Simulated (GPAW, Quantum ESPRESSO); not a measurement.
This is a calculation of TiSeS for Quantum ESPRESSO 7.5. The cell comes from a database or a generator and needn't be the stable form of this composition.

File pw.in:

```
&CONTROL
  calculation = 'scf'
  prefix = 'pwscf'
  outdir = './tmp'
  pseudo_dir = './pseudo'
  tprnfor = .true.
  tstress = .true.
  disk_io = 'low'
/
&SYSTEM
  ibrav = 0
  celldm(1) = 8
  nat = 3
  ntyp = 3
  ecutwfc = 45
  ecutrho = 360
  nbnd = 19
  occupations = 'smearing'
  smearing = 'fd'
  degauss = 0.00367493
/
&ELECTRONS
  conv_thr = 6d-10
  electron_maxstep = 120
  mixing_beta = 0.5
/
ATOMIC_SPECIES
Se    78.9710 se_pbesol_v1.uspp.F.UPF
Ti    47.8670 ti_pbesol_v1.4.uspp.F.UPF
S     32.0600 s_pbesol_v1.4.uspp.F.UPF
CELL_PARAMETERS alat
  0.8239838915086   0.0000000000000   0.0000000000000
 -0.4119919457425   0.7135909823443   0.0000000000000
  0.0000000000000   0.0000000000000   1.4602607648795
ATOMIC_POSITIONS crystal
Se     0.6666666667    0.3333333333    0.2432106800
Ti     0.3333333333    0.6666666667    0.9859768000
S      0.0000000000    0.0000000000    0.7708135100
K_POINTS automatic
9 9 5 0 0 0
```

Contents of pp_density.in:

```
&INPUTPP
  prefix = 'pwscf'
  outdir = './tmp'
  filplot = 'density.dat'
  plot_num = 0
/
&PLOT
  nfile = 1
  filepp(1) = 'density.dat'
  iflag = 3
  output_format = 6
  fileout = 'density.cube'
/
```

File pp_potential.in:

```
&INPUTPP
  prefix = 'pwscf'
  outdir = './tmp'
  filplot = 'potential.dat'
  plot_num = 11
/
&PLOT
  nfile = 1
  filepp(1) = 'potential.dat'
  iflag = 3
  output_format = 6
  fileout = 'potential.cube'
/
```

Potentials or basis: GBRV 1.5 PBEsol.

The run is started by

```bash
$ OMP_NUM_THREADS=1 mpirun -n 2 pw.x -nk 2 -in pw.in > pw.out
$ OMP_NUM_THREADS=1 mpirun -n 1 pp.x -in pp_density.in > pp_density.out
$ OMP_NUM_THREADS=1 mpirun -n 1 pp.x -in pp_potential.in > pp_potential.out
```

**Question.** Translate it to GPAW 26.7.0 (ASE script). Potentials or basis there: PAW data sets generated for this functional, cutoff 600 eV.

**Answer.** As run (cutoffs and basis follow the program's own potentials, and thresholds, step limits or extra output files can differ):

Contents of run.py:

```python
from ase import Atoms
from ase.dft.bandgap import bandgap
from ase.io import write
from ase.units import Bohr, GPa
from gpaw import GPAW, PW, setup_paths
from gpaw.elf import elf_from_dft_calculation

setup_paths.insert(0, '.')

atoms = Atoms(['Se', 'Ti', 'S'],
              cell=[[3.4882679803, 0.0, 0.0],
                    [-1.7441339901, 3.0209286861, 0.0],
                    [0.0, 0.0, 6.18189375]],
              scaled_positions=[[0.6666666667, 0.3333333333, 0.24321068],
                                [0.3333333333, 0.6666666667, 0.9859768],
                                [0.0, 0.0, 0.77081351]],
              pbc=True)

calc = GPAW(mode=PW(600),
            xc='PBEsol',
            kpts={'size': (9, 9, 5), 'gamma': True},
            occupations={'name': 'fermi-dirac', 'width': 0.05},
            nbands=24,
            convergence={'density': 1e-05, 'energy': 1e-05},
            maxiter=150,
            txt='gpaw.txt')
atoms.calc = calc
energy = atoms.get_potential_energy()
forces = atoms.get_forces()
stress = atoms.get_stress()
calc.write('gs.gpw')
write('result.traj', atoms)
print(f'Energy: {energy:.6f} eV')
print('Forces (eV/A):')
print(forces.round(4))
print('Stress (GPa):', (stress / GPa).round(3))
print('Fermi level:', round(calc.get_fermi_level(), 4), 'eV')
print(f'Gap: {bandgap(calc)[0]:.4f} eV, direct: {bandgap(calc, direct=True)[0]:.4f} eV')

# fields on the real-space grid
write('density.cube', atoms, data=calc.get_pseudo_density() * Bohr**3)
write('potential.cube', atoms, data=calc.get_electrostatic_potential())
write('elf.cube', atoms, data=elf_from_dft_calculation(calc).data)
```

Potentials or basis: PAW data sets generated in the run's folder for this functional, pw.

The run is started by

```bash
$ gpaw-setup -f PBEsol S Se Ti
$ OMP_NUM_THREADS=1 python run.py
```

Both were run:

|  | Quantum ESPRESSO | GPAW |
| --- | --- | --- |
| Pressure | -2.8 GPa | -2.7 GPa |

Pressure is positive in compression.

Wall time with 3 atoms in the input: PBEsol single point in Quantum ESPRESSO, 44 s on 2 MPI ranks of Intel Xeon Platinum 8259CL (Skylake/Cascade Lake). The hosts were shared with other jobs.
